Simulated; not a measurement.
## GaP: the effect of functional

The system is GaP.

```
Ga P
1.0
     1.98112    1.14380    6.55694
    -1.98112    1.14380    6.55694
     0.00000   -2.28760    6.55694
Ga P
2 2
Direct
  0.56463 0.56463 0.56463
  0.43537 0.43537 0.43537
  0.94261 0.94261 0.94261
  0.05739 0.05739 0.05739
```

Measurements of this composition are mostly on another form, of space group No. 216.

The cell isn't the ideal one: volume scaled by 1.06.

Alike in all runs:

| Property | Result |
| --- | --- |
| Program | unnamed code |
| Task | single point |
| Potentials or basis | all-electron LAPW, scalar-relativistic |
| Cutoff | 271 eV (chosen from the basis error) |
| Basis error allowed | 0.002 eV/atom |
| k mesh | 8 × 8 × 8 |
| Occupations | fermi-dirac, width 0.05 eV |
| Spin | no spin polarisation |

```csv
functional,gap on the mesh (eV),pressure (GPa),largest force (eV/Å)
LDA,0.66,-7.9,0.02
PBEsol,?,?,?
r2SCAN,1.03,-5.9,0.08
```

Q: What does the run with functional PBEsol give?

A: gap on the mesh 0.70 eV; pressure -6.2 GPa; largest force 0.04 eV/Å.

A k mesh can miss the band edges.

Wall times with 4 atoms in the input: LDA single point, 21 s; PBEsol single point, 23 s; r2SCAN single point, 24 s. They ran on 2 threads of Arm Neoverse V2. The times give a sense of scale, and aren't a controlled comparison. The hosts were shared with other jobs. The program was a development build.
